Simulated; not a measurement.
Crystal: BiClO.

```
Bi Cl O
1.0
     3.88551    0.00000    0.00000
     0.00000    3.88551    0.00000
     0.00000    0.00000    7.34890
Bi Cl O
2 2 2
Direct
  0.00000 0.50000 0.67096
  0.50000 0.00000 0.32904
  0.50000 0.00000 0.85280
  0.00000 0.50000 0.14720
  0.50000 0.50000 0.50000
  0.00000 0.00000 0.50000
```

Base run:

| Property | Result |
| --- | --- |
| Program | unnamed code |
| Functional | r2SCAN |
| Potentials or basis | built-in PAW |
| Cutoff | 500 eV (not typed: the program's choice for these potentials) |
| k mesh | 7 × 7 × 4 |
| Occupations | fermi-dirac, width 0.05 eV |
| Spin | no spin polarisation |

Its results: band gap on the k mesh 3.05 eV, indirect (least direct gap 3.47 eV); pressure 1.3 GPa; largest force 0.039 eV/Å.

After a change of settings the same cell gave: band gap on the k mesh 2.82 eV, indirect (least direct gap 3.28 eV); pressure 1.6 GPa; largest force 0.080 eV/Å. Which change was it?
A. k mesh from 7 × 7 × 4 to 5 × 5 × 3; spin from no spin polarisation to spin-orbit coupling, no magnetisation; potential files from those of the base run to others of the same set
B. functional from r2SCAN to BLYP; cutoff from 500 eV (not typed: the program's choice for these potentials) to 420 eV (not typed: the program's choice for these potentials)
C. functional from r2SCAN to revPBE; cutoff from 500 eV (not typed: the program's choice for these potentials) to 420 eV (not typed: the program's choice for these potentials)

A.

Caveats: the PAW data sets come from PBE, with cores solved anew for the run's functional, which leaves a small shift of forces and pressure; spin-orbit coupling is left out, which as a rule narrows the gap of such compounds by several tenths of an eV (some runs); the k mesh misses the band edges, so the gap on the mesh is wider than the one along the path (some runs).

Runs at the PBE level aren't shown here.

Wall-clock times with 6 atoms in the input: r2SCAN band structure, 11 s; BLYP band structure, 22 s; revPBE band structure, 31 s; r2SCAN band structure with spin-orbit coupling, 4.6 min. They ran on 2 threads of various Arm Neoverse and Intel Xeon processors. Launch command: `dft run input.yaml --threads 2 --pin off --max-ram 5632MiB --backend cpu --events-out ev --progress --plain --runs-dir out`. The times give a sense of scale, and aren't a controlled comparison. The hosts were shared, so the times are rough. The program was a development build.
